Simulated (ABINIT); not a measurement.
# TiP (P6_3/mmc) in ABINIT: further runs

One crystal, TiP, is run at these levels: PBEsol, LDA; tasks: band structure.

All numbers are computed with ABINIT 10.8.3 (patched build); they aren't measurements. Logs are shortened: lines on timing, memory, paths and dates and some standing lists are left out, and cuts for length are marked. The log counts tension as positive stress, the text compression.

### Step 1. The crystal as given

It takes space group P6_3/mmc (No. 194, hexagonal). Conventional cell: a = 4.234 Å, b = 4.234 Å, c = 4.871 Å, α = 90.00°, β = 90.00°, γ = 120.00°. Around Ti (site symmetry -6m2) lie 5 P at 2.44 Å. Around P (site symmetry -6m2) lie 5 Ti at 2.44 Å.

The cell comes from a database or a generator and needn't be the stable form of this composition.

### Step 2. Band structure, PBEsol

run.abi

```
ndtset 2

pp_dirpath "./"
pseudos "Ti.upf, P.upf"

acell 4.2339101657 4.2339101656 4.870924 Angstrom
rprim
     1.0000000000     0.0000000000     0.0000000000
    -0.5000000000     0.8660254038     0.0000000000
     0.0000000000     0.0000000000     1.0000000000
ntypat 2
znucl 22 15
natom 4
typat 1 1 2 2
xred
     0.3333333333     0.6666666667     0.2500000000
     0.6666666667     0.3333333333     0.7500000000
     0.6666666667     0.3333333333     0.2500000000
     0.3333333333     0.6666666667     0.7500000000

ecut 1142.878222 eV

ixc -116133

occopt 3
tsmear 0.05 eV

nstep 100

iomode 3
prtwf 0
prteig 0
prtebands 0
enunit 1
prtden1 1
prtvha1 1
prtvclmb1 1
prtpot1 1
prtelf1 1

kptopt1 1
ngkpt1 7 7 6
nshiftk1 1
shiftk1 0.0 0.0 0.0
nband1 21
tolvrs1 1.0e-10

iscf2 -2
getden2 1
nband2 27
nbdbuf2 4
tolwfr2 1.0e-11
kptopt2 -7
ndivsm2 8
prteig2 1
kptbounds2
     0.0000000000     0.0000000000     0.0000000000
     0.5000000000     0.0000000000     0.0000000000
     0.3333333333     0.3333333333     0.0000000000
     0.0000000000     0.0000000000     0.0000000000
     0.0000000000     0.0000000000     0.5000000000
     0.5000000000     0.0000000000     0.5000000000
     0.3333333333     0.3333333333     0.5000000000
     0.0000000000     0.0000000000     0.5000000000
```

Potentials or basis: PseudoDojo NC SR PBEsol v0.4.1 standard.

The run is started by

```sh
> abinit run.abi > log 2>&1
```

run.abo:

```text
.Version 10.8.3 of ABINIT
 DATASET    1 : space group P6_3/m m c (#194); Bravais hP (primitive hexag.)
================================================================================
 Values of the parameters that define the memory need for DATASET  1.
     intxc =       0    ionmov =       0      iscf =       7    lmnmax =       6
     lnmax =       6     mgfft =      54  mpssoang =       3    mqgrid =    3001
     natom =       4  nloc_mem =       1    nspden =       1   nspinor =       1
    nsppol =       1      nsym =      24    n1xccc =    2501    ntypat =       2
    occopt =       3   xclevel =       2
       mpw =        6664          nfft =      124416          nkpt =          32
================================================================================
================================================================================

 DATASET    2 : space group P6_3/m m c (#194); Bravais hP (primitive hexag.)
================================================================================
 Values of the parameters that define the memory need for DATASET  2.
     intxc =       0    ionmov =       0      iscf =      -2    lmnmax =       6
     lnmax =       6     mgfft =      54  mpssoang =       3    mqgrid =    3001
     natom =       4  nloc_mem =       1    nspden =       1   nspinor =       1
    nsppol =       1      nsym =      24    n1xccc =    2501    ntypat =       2
    occopt =       3   xclevel =       2
       mpw =        6662          nfft =      124416          nkpt =          87
================================================================================
================================================================================

--------------------------------------------------------------------------------
------------- Echo of variables that govern the present computation ------------
--------------------------------------------------------------------------------
 -outvars: echo values of preprocessed input variables --------
            acell      8.0009306549E+00  8.0009306547E+00  9.2047123401E+00 Bohr
              amu      4.78800000E+01  3.09737620E+01
             ecut      4.20000000E+01 Hartree
           enunit           1
           getden1          0
           getden2          1
             iscf1          7
             iscf2         -2
                       outvar_i_n : Printing only first  50 k-points.
              ixc     -116133
           jdtset        1    2
                       outvar_i_n : Printing only first  50 k-points.
           kptopt1          1
           kptopt2         -7
         kptrlatt        7    0    0      0    7    0      0    0    6
[... 1201 lines left out ...]
 reduced coordinates (array xred) for    4 atoms
       0.333333333333      0.666666666667      0.250000000000
       0.666666666667      0.333333333333      0.750000000000
       0.666666666667      0.333333333333      0.250000000000
       0.333333333333      0.666666666667      0.750000000000

 cartesian coordinates (angstrom) at end:
    1      0.00000000003333     2.44444917387778     1.21773100000000
    2      2.11695508286667     1.22222458693889     3.65319300000000
    3      2.11695508286667     1.22222458693889     1.21773100000000
    4      0.00000000003333     2.44444917387778     3.65319300000000
 length scales=  8.000930654870  8.000930654681  9.204712340111 bohr
              =  4.233910165700  4.233910165600  4.870924000000 angstroms
 Eigenvalues (   eV  ) for nkpt=  87  k points:
 kpt#   1, nband= 27, wtk=  1.00000, kpt=  0.0000  0.0000  0.0000 (reduced coord)
 -49.74685  -49.73009  -26.17597  -26.17597  -26.16184  -26.13146  -26.13146  -26.05318
  -4.72457   -2.60172    3.15394    3.83374    3.83374    4.44958    4.44958    6.69881
   6.69881    7.23713    7.90176    8.59028    8.59028   10.02813   10.57055   10.57055
  11.38172   11.66762   11.91401
 kpt#   2, nband= 27, wtk=  1.00000, kpt=  0.0357  0.0000  0.0000 (reduced coord)
 -49.74679  -49.73013  -26.17610  -26.17607  -26.16153  -26.13174  -26.13141  -26.05347
  -4.71527   -2.60178    3.15903    3.82387    3.83278    4.43414    4.46625    6.65491
   6.69058    7.25251    7.93792    8.59751    8.59795   10.01784   10.50277   10.52824
  11.39835   11.73462   11.87475
 kpt#   3, nband= 27, wtk=  1.00000, kpt=  0.0714  0.0000  0.0000 (reduced coord)
 -49.74663  -49.73025  -26.17651  -26.17638  -26.16058  -26.13258  -26.13126  -26.05434
  -4.68756   -2.60221    3.17431    3.79332    3.83097    4.39249    4.51497    6.53780
   6.66672    7.29568    8.03077    8.61839    8.62166    9.97971   10.33899   10.40962
  11.44482   11.74940   11.77472
 kpt#   4, nband= 27, wtk=  1.00000, kpt=  0.1071  0.0000  0.0000 (reduced coord)
 -49.74636  -49.73044  -26.17715  -26.17687  -26.15902  -26.13393  -26.13103  -26.05577
[... 404 lines left out ...]
 -49.73835  -49.73835  -26.15722  -26.15722  -26.15384  -26.15384  -26.10925  -26.10925
  -3.49194   -3.49194    3.30670    3.30670    3.85581    3.85581    3.95190    3.95190
   8.35821    8.35821    8.36876    8.36876    9.91700    9.91700   11.04658   11.04658
  11.12431   11.12431   13.30595
 kpt#  86, nband= 27, wtk=  1.00000, kpt=  0.0208  0.0208  0.5000 (reduced coord)
 -49.73838  -49.73838  -26.15461  -26.15461  -26.15370  -26.15370  -26.11135  -26.11135
  -3.51374   -3.51374    3.42301    3.42301    3.83972    3.83972    3.87263    3.87263
   8.37183    8.37183    8.37429    8.37429    9.88371    9.88371   11.19293   11.19293
  11.21100   11.21100   13.35379
 kpt#  87, nband= 27, wtk=  1.00000, kpt=  0.0000  0.0000  0.5000 (reduced coord)
 -49.73838  -49.73838  -26.15366  -26.15366  -26.15366  -26.15366  -26.11213  -26.11213
  -3.52108   -3.52108    3.47423    3.47423    3.83416    3.83416    3.83416    3.83416
   8.37622    8.37622    8.37622    8.37622    9.87001    9.87001   11.24590   11.24590
  11.24590   11.24590   13.35911

== END DATASET(S) ==============================================================
================================================================================

 -outvars: echo values of variables after computation  --------
            acell      8.0009306549E+00  8.0009306547E+00  9.2047123401E+00 Bohr
           etotal1    -1.3258185519E+02
            fcart1    -6.7308300479E-28 -1.9430232691E-29 -0.0000000000E+00
                       3.1971442728E-28  1.2629651255E-28 -0.0000000000E+00
                       1.2620306340E-28 -1.2095319856E-27 -0.0000000000E+00
                       2.2716551412E-28  1.1026657057E-27 -0.0000000000E+00
            rprim      1.0000000000E+00  0.0000000000E+00  0.0000000000E+00
                      -5.0000000000E-01  8.6602540380E-01  0.0000000000E+00
                       0.0000000000E+00  0.0000000000E+00  1.0000000000E+00
           strten1     1.0867729822E-04  1.0867729829E-04  1.5059980628E-04
                       0.0000000000E+00  0.0000000000E+00 -8.0111374205E-14
           xangst      3.3333216252E-11  2.4444491739E+00  1.2177310000E+00
                       2.1169550829E+00  1.2222245869E+00  3.6531930000E+00
                       2.1169550829E+00  1.2222245869E+00  1.2177310000E+00
                       3.3333216252E-11  2.4444491739E+00  3.6531930000E+00
             xred      3.3333333333E-01  6.6666666667E-01  2.5000000000E-01
                       6.6666666667E-01  3.3333333333E-01  7.5000000000E-01
                       6.6666666667E-01  3.3333333333E-01  2.5000000000E-01
                       3.3333333333E-01  6.6666666667E-01  7.5000000000E-01
 Calculation completed.
```

Run time: 13 min. Hardware: 1 thread of Arm Neoverse V2, shared host; peak memory 0.31 GiB.

What came out:

| Property | Result |
| --- | --- |
| Free energy | -3607.7361 eV |
| Pressure | -3.6 GPa |
| Band gap on the k mesh | none (metal or under the smearing width) |
| Valence electrons inside the program's atomic spheres | Ti 9.55; P 2.87 |

Stress tensor (GPa, compression positive):
```
-3.20  0.00  0.00
 0.00 -3.20  0.00
 0.00  0.00 -4.43
```

Levels at the corners of the path, in eV from the Fermi level:
```
point  band 15  band 16  band 17  band 18  band 19  band 20
    Γ    -2.81    -0.57    -0.57    -0.03     0.64     1.33
    M    -2.68    -1.16    -1.08    -0.20     0.75     0.91
    K    -2.93    -1.62    -0.85    -0.84     0.67     0.94
    Γ    -2.81    -0.57    -0.57    -0.03     0.64     1.33
    A    -3.43    -3.43     1.11     1.11     1.11     1.11
    L    -2.87    -2.87     0.22     0.22     0.76     0.76
    H    -2.45    -2.45    -0.26    -0.26     1.38     1.38
    A    -3.43    -3.43     1.11     1.11     1.11     1.11
```

### Step 3. Band structure, LDA

run.abi: that of step 2 with these lines changed.

```diff
@@ -3,3 +3,3 @@
 pp_dirpath "./"
-pseudos "Ti.upf, P.upf"
+pseudos "Ti.LDA_PW-JTH.xml, P.LDA_PW-JTH.xml"
 
@@ -20,5 +20,6 @@
 
-ecut 1142.878222 eV
+ecut 544.227725 eV
+pawecutdg 40.0
 
-ixc -116133
+ixc 7
 
@@ -38,3 +39,2 @@
 prtpot1 1
-prtelf1 1
 
@@ -45,3 +45,3 @@
 nband1 21
-tolvrs1 1.0e-10
+tolvrs1 1.0e-9
```

Potentials or basis: JTH PAW LDA v2.0.

The run is started by

```sh
> abinit run.abi > log 2>&1
```

It took 2.8 min on 1 thread of Arm Neoverse V2, shared host; peak memory 0.17 GiB.

It converged, with:

| Quantity | Value |
| --- | --- |
| Free energy | -3564.9693 eV |
| Pressure | -6.0 GPa |
| Band gap on the k mesh | none (metal or under the smearing width) |
| Valence electrons inside the program's atomic spheres | Ti 10.25; P 1.60 |

Stress tensor (GPa, compression positive):
```
-5.44  0.00  0.00
 0.00 -5.44  0.00
 0.00  0.00 -7.22
```

Levels at the corners of the path, in eV from the Fermi level:
| point | band 13 | band 14 | band 15 | band 16 | band 17 | band 18 | band 19 | band 20 | band 21 | band 22 |
| --- | --- | --- | --- | --- | --- | --- | --- | --- | --- | --- |
| Γ | -3.37 | -2.79 | -2.79 | -0.56 | -0.56 | -0.02 | 0.67 | 1.30 | 1.30 | 2.77 |
| M | -3.18 | -2.74 | -2.65 | -1.13 | -1.07 | -0.20 | 0.74 | 0.90 | 1.50 | 1.56 |
| K | -3.09 | -2.87 | -2.87 | -1.61 | -0.83 | -0.80 | 0.66 | 0.93 | 0.93 | 1.84 |
| Γ | -3.37 | -2.79 | -2.79 | -0.56 | -0.56 | -0.02 | 0.67 | 1.30 | 1.30 | 2.77 |
| A | -3.39 | -3.39 | -3.39 | -3.39 | 1.09 | 1.09 | 1.09 | 1.09 | 2.61 | 2.61 |
| L | -2.87 | -2.87 | -2.84 | -2.84 | 0.22 | 0.22 | 0.74 | 0.74 | 1.81 | 1.81 |
| H | -3.56 | -3.56 | -2.42 | -2.42 | -0.26 | -0.26 | 1.36 | 1.36 | 1.68 | 1.68 |
| A | -3.39 | -3.39 | -3.39 | -3.39 | 1.09 | 1.09 | 1.09 | 1.09 | 2.61 | 2.61 |
